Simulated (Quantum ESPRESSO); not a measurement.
The system is Cr.

```
Cr
1.0
     2.71400    0.00000    0.00000
    -1.35700    2.35039    0.00000
     0.00000    0.00000    4.41000
Cr
2
Cartesian
  1.3570 0.7835 3.3075
  0.0000 1.5669 1.1025
```

This isn't the form of Cr at room conditions, which is bcc.

```yaml
Program: Quantum ESPRESSO 7.5
Task: single point
Functional: PBEsol
Potentials_or_basis: GBRV 1.5 PBEsol
Cutoff: 612 eV
Density_cutoff: 4898 eV
k_mesh: 11 × 11 × 6
Occupations: fermi-dirac, width 0.05 eV
Spin: collinear spin, ferromagnetic start
Starting_moments: "[3.0, 3.0] μB"
```

On this cell: pressure -31.9 GPa; largest force under 0.003 eV/Å; net moment 1.76 μB per cell; site moments Cr +0.81 μB; band gap on the k mesh none (metal or under the smearing width).

The same run follows on a disturbed copy (atoms moved at random, drawn with an rms of 0.05 Å):

```
Cr
1.0
     2.71400    0.00000    0.00000
    -1.35700    2.35039    0.00000
     0.00000    0.00000    4.41000
Cr
2
Cartesian
  1.3866 0.7851 3.2815
  0.0005 1.5516 1.1229
```

Task: What changes?

Result: The energy (extrapolated to zero smearing) moves by +0.7 meV/atom; pressure -31.5 GPa; largest force 0.105 eV/Å; net moment 1.85 μB per cell; site moments Cr +0.84 μB; band gap on the k mesh none (metal or under the smearing width).

Forces in eV/Å, atoms in the order of the input:
```
Cr   0.031  0.018  0.099
Cr  -0.031 -0.018 -0.099
```

Stress tensor (GPa, compression positive):
```
-32.40   0.48   0.03
  0.48 -32.96   0.02
  0.03   0.02 -29.19
```

Caveats: the pressure on the cell as given is tens of GPa (some runs); the cell as given lies far from equilibrium (some runs).

Run times: of two timed runs behind this (PBEsol single point; inputs of 2 atoms), the shorter took 52 s of wall time and the longer 4.2 min, on 2 MPI ranks of Arm Neoverse V1. Launch command of the longer: `OMP_NUM_THREADS=1 mpirun -n 2 pw.x -nk 2 -in pw.in > pw.out`. The hosts were shared with other jobs.
